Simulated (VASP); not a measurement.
# Fe3Si: band structure with PBEsol

The system is Fe3Si.

```
Fe Si
1.0
     0.00000    2.76620    2.76620
     2.76620    0.00000    2.76620
     2.76620    2.76620    0.00000
Fe Si
3 1
Direct
  0.50000 0.50000 0.50000
  0.25000 0.25000 0.25000
  0.75000 0.75000 0.75000
  0.00000 0.00000 0.00000
```

```json
{
  "Program": "VASP 6.6.1",
  "Task": "band structure",
  "Functional": "PBEsol",
  "Potentials or basis": "VASP PAW PBE potentials, release 64 (Fe, Si)",
  "Cutoff": "520 eV",
  "k mesh": "14 × 14 × 14",
  "Occupations": "gaussian, width 1 eV",
  "Spin": "collinear spin, ferromagnetic start",
  "Starting moments": "[2.5, 2.5, 2.5, 0.0] μB",
  "Further INCAR settings": "ALGO = Normal; EDIFF = 1e-07; NBANDS = 26"
}
```

```yaml
Pressure: 0.0 GPa
Band_gap_along_the_path: none (metal or under the smearing width)
Net_moment: 3.00 μB per cell
Site_moments: Fe +1.79, +0.60; Si -0.01 μB
Valence_electrons_inside_the_program's_atomic_spheres: Fe 7.43, 7.58; Si 1.63
```

Levels at the corners of the path, in eV from the Fermi level:
Spin up:
```
point  band 14  band 15  band 16  band 17  band 18  band 19
    Γ    -0.55    -0.03    -0.03     4.08     4.43     4.43
    X    -0.74    -0.59    -0.19    -0.19    -0.08     0.46
    X    -0.74    -0.59    -0.19    -0.19    -0.08     0.46
    W    -1.08    -0.62    -0.62     0.28     0.39     0.39
    W    -1.08    -0.62    -0.62     0.28     0.39     0.39
    K    -1.26    -0.47    -0.14     0.03     0.51     0.64
    K    -1.26    -0.47    -0.14     0.03     0.51     0.64
    Γ    -0.55    -0.03    -0.03     4.08     4.43     4.43
    Γ    -0.55    -0.03    -0.03     4.08     4.43     4.43
    L    -0.91    -0.48    -0.48    -0.12     3.96     3.96
    L    -0.91    -0.48    -0.48    -0.12     3.96     3.96
    U    -1.26    -0.47    -0.14     0.03     0.51     0.64
    U    -1.26    -0.47    -0.14     0.03     0.51     0.64
    W    -1.08    -0.62    -0.62     0.28     0.39     0.39
    W    -1.08    -0.62    -0.62     0.28     0.39     0.39
    L    -0.91    -0.48    -0.48    -0.12     3.96     3.96
    L    -0.91    -0.48    -0.48    -0.12     3.96     3.96
    K    -1.26    -0.47    -0.14     0.03     0.51     0.64
    U    -1.26    -0.47    -0.14     0.03     0.51     0.64
    X    -0.74    -0.59    -0.19    -0.19    -0.08     0.46
```
Spin down:
```csv
point,band 9,band 10,band 11,band 12,band 13,band 14,band 15,band 16
Γ,-2.05,0.00,0.00,0.00,0.77,0.77,0.91,0.91
X,-2.15,-0.88,-0.88,-0.61,-0.05,0.42,0.72,0.75
X,-2.15,-0.88,-0.88,-0.61,-0.05,0.42,0.72,0.75
W,-1.57,-1.57,-1.10,-0.68,0.43,0.43,0.44,0.51
W,-1.57,-1.57,-1.10,-0.68,0.43,0.43,0.44,0.51
K,-1.72,-1.35,-1.19,-0.74,0.17,0.32,0.81,0.88
K,-1.72,-1.35,-1.19,-0.74,0.17,0.32,0.81,0.88
Γ,-2.05,0.00,0.00,0.00,0.77,0.77,0.91,0.91
Γ,-2.05,0.00,0.00,0.00,0.77,0.77,0.91,0.91
L,-2.11,-1.23,-1.18,-1.18,0.54,0.54,0.79,0.79
L,-2.11,-1.23,-1.18,-1.18,0.54,0.54,0.79,0.79
U,-1.72,-1.35,-1.19,-0.74,0.17,0.32,0.81,0.88
U,-1.72,-1.35,-1.19,-0.74,0.17,0.32,0.81,0.88
W,-1.57,-1.57,-1.10,-0.68,0.43,0.43,0.44,0.51
W,-1.57,-1.57,-1.10,-0.68,0.43,0.43,0.44,0.51
L,-2.11,-1.23,-1.18,-1.18,0.54,0.54,0.79,0.79
L,-2.11,-1.23,-1.18,-1.18,0.54,0.54,0.79,0.79
K,-1.72,-1.35,-1.19,-0.74,0.17,0.32,0.81,0.88
U,-1.72,-1.35,-1.19,-0.74,0.17,0.32,0.81,0.88
X,-2.15,-0.88,-0.88,-0.61,-0.05,0.42,0.72,0.75
```

Wall time 10 min on 1 thread of Intel(R) Xeon(R) Platinum 8259CL CPU @ 2.50GHz (Skylake/Cascade Lake), on a shared host, peak memory 0.42 GiB.

Caveat: the PAW data sets were made with another functional, which shifts forces and pressure a little.
